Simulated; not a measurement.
A crystal relaxed with r2SCAN has space group Fm-3m (No. 225) and a = 10.518 Å.

```json
{"atom": "Xx", "site": "8c", "x": "0.2500", "y": "0.7500", "z": "0.7500"}
{"atom": "In", "site": "4a", "x": "0.0000", "y": "0.0000", "z": "0.0000"}
{"atom": "Ag", "site": "4b", "x": "0.5000", "y": "0.0000", "z": "0.0000"}
{"atom": "Cl", "site": "24e", "x": "0.2413", "y": "0.0000", "z": "0.0000"}
```

r2SCAN gives a direct gap of 1.61 eV at Γ. HSE06 gives a direct gap of 2.42 eV at Γ. The PBE gap is direct at Γ: 1.05 eV. Meshes: r2SCAN 4×4×4, HSE06 4×4×4, PBE 4×4×4. r2SCAN's ε∞ is 3.4 in all directions.

Question: Which element is Xx?
A. Cs
B. Li
C. Rb
D. Na

Answer: A. Xx is Cs: a 10-atom cell of Cs2InAgCl6 from a published structure. Cs is surrounded by 12 Cl at 3.72 Å; In is surrounded by 6 Cl at 2.54 Å; Ag is surrounded by 6 Cl at 2.72 Å; Cl is surrounded by 1 In at 2.54 Å and 1 Ag at 2.72 Å and 4 Cs at 3.72 Å.

No spin polarisation; the structure comes from an open crystallographic database, the properties from the calculation.

Spin-orbit coupling is left out, which matters wherever the heavy atoms make up the band edges.

Run times: 7 timed runs behind this (inputs of 10 atoms) needed 15 s to 5.5 min of wall time each (median 48 s), on 2 threads of AMD EPYC 7R13 (Zen 3), plus one NVIDIA H100 GPU for 2 of the runs. The hosts were shared with other jobs. The program was a development build.
